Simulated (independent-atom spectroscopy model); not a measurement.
Calculated for a thin film: kinematic factor at the mean atomic weight, Rutherford cross section in the laboratory frame with L'Ecuyer screening, area = atoms × cross section. Energy loss, isotope splitting and nuclear resonances are left out, resolution is ideal, and atoms about as light as the ion give no peak. Conditions: 2 MeV ⁴He ions, scattering angle 160°.

**Question.** Which composition gives this spectrum?

```csv
energy (keV),relative intensity
1208,11.8
1507,100.0
```

In this model the signal per atom, relative to the largest, is 0.353 for the peak at 1208, 1.00 for the peak at 1507.

A. Mn₂P
B. Mn₃P
C. Mn₃P₂
D. MnP₄

**Answer.** B. Assignments: 1208 P, 1507 Mn. Intensity over signal per atom gives P 11.8/0.353 ≈ 33, Mn 100.0/1.00 ≈ 100, in the ratio 1 : 3.
